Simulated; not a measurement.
## SnIr: the relaxed cell by functional

The starting cell is an entry of the Crystallography Open Database (1946):

```yaml
crystal:
  lattice:
    - [3.98000, 0.00000, 0.00000]
    - [-1.99000, 3.44678, 0.00000]
    - [0.00000, 0.00000, 5.55600]
  atoms:
    - { symbol: Sn, position: [0.33333, 0.66667, 0.25000] }
    - { symbol: Sn, position: [0.66667, 0.33333, 0.75000] }
    - { symbol: Ir, position: [0.00000, 0.00000, 0.00000] }
    - { symbol: Ir, position: [0.00000, 0.00000, 0.50000] }
```

Atoms and cell were relaxed at zero pressure with plane-wave PAW DFT (one set of PAW datasets, made under PBE, for all functionals; 420 eV; 9×9×6 Γ-centred mesh, fermi-dirac occupations of width 0.100 eV; no spin polarisation, no spin-orbit coupling, no dispersion correction), keeping the symmetry (P6_3/mmc, No. 194).

Task: What cells and energies do LDA, PBEsol, PBE give?

Result: The relaxed conventional cells:

| functional | a (Å) | c (Å) | volume (Å³/atom) | formation energy (eV/atom) |
| --- | --- | --- | --- | --- |
| LDA | 3.951 | 5.562 | 18.80 | -0.219 |
| PBEsol | 3.982 | 5.591 | 19.19 | -0.205 |
| PBE | 4.034 | 5.655 | 19.93 | -0.203 |
| the entry | 3.980 | 5.556 | 19.05 | – |

LDA gives the smallest volume and PBE the largest, 6.0 % more, the usual order, since LDA overbinds and PBE's gradient terms loosen the lattice. Against the entry's volume: LDA -1.4 %, PBEsol +0.7 %, PBE +4.6 %. No verdict is drawn from this: the entry is old or was flagged in a check, so the entry may be off as well as the functionals. The formation energies span 0.02 eV an atom, lowest under LDA.

Caveats: each relaxation keeps the start's symmetry, so a distorted cell may lie lower; computed cells are at 0 K with fixed nuclei, while the entry holds thermal expansion, often some tenths of a per cent in volume and more in soft crystals; no spin-orbit coupling, which moves formation energies of heavy elements; formation energies are at zero smearing against the elements' usual phases under the same functional, gases as free molecules, uncorrected.

Timing: 4 timed runs behind this (inputs of 4 atoms) took 5.5 to 11 s of wall time each, on 2 threads of AMD EPYC 9B45 (Zen 5). Launch command: `dft run input.yaml --threads 2 --pin off --max-ram 5632MiB --backend cpu --events-out ev --progress --plain --runs-dir out`. The hosts were shared with other jobs. The program was a development build.
